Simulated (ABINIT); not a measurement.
## BiO in ABINIT: the effect of functional

Crystal: BiO.

```xyz
2
Lattice="1.9999 1.1546 3.1223 -1.9999 1.1546 3.1223 0.0000 -2.3093 3.1223" Properties=species:S:1:pos:R:3 pbc="T T T"
Bi    0.0000    0.0000    0.0681
O     0.0000    0.0000    2.5078
```

The cell comes from a database or a generator and needn't be the stable form of this composition.

Alike in all runs:

| Quantity | Value |
| --- | --- |
| Program | ABINIT 10.8.3 (patched build) |
| Task | single point |
| Potentials or basis | JTH PAW PBE v2.0 |
| Cutoff | 762 eV |
| k mesh | 8 × 8 × 8 |
| Occupations | fermi-dirac, width 0.05 eV |
| Spin | no spin polarisation |

One run gave: pressure -5.4 GPa. Which functional did it use?
A. RPBE
B. AM05
C. LDA
D. PBE
E. r2SCAN

C.

| functional | pressure (GPa) |
| --- | --- |
| PBE | -0.2 |
| LDA | -5.4 |
| PBEsol | -3.4 |
| RPBE | 1.8 |
| BLYP | 3.5 |
| AM05 | -2.9 |
| r2SCAN | -2.3 |
| SCAN | -2.5 |
| revPBE | 1.3 |
| PW91 | -0.5 |
| WC | -3.4 |

Caveats: an odd number of electrons without spin polarisation forces a metal; a magnetic or distorted state may lie lower; the PAW data sets were made with another functional, which shifts forces and pressure a little (some runs).

Cost: 11 timed runs behind this (inputs of 2 atoms) took 1.7 to 6.7 min of wall time each (median 1.9 min), on one thread of Arm Neoverse V1. Of these: revPBE single point, 1.7 min; PW91 single point, 1.8 min; PBEsol single point, 1.9 min; SCAN single point, 6.7 min. The times give a sense of scale, and aren't a controlled comparison. The hosts were shared, so the times are rough.
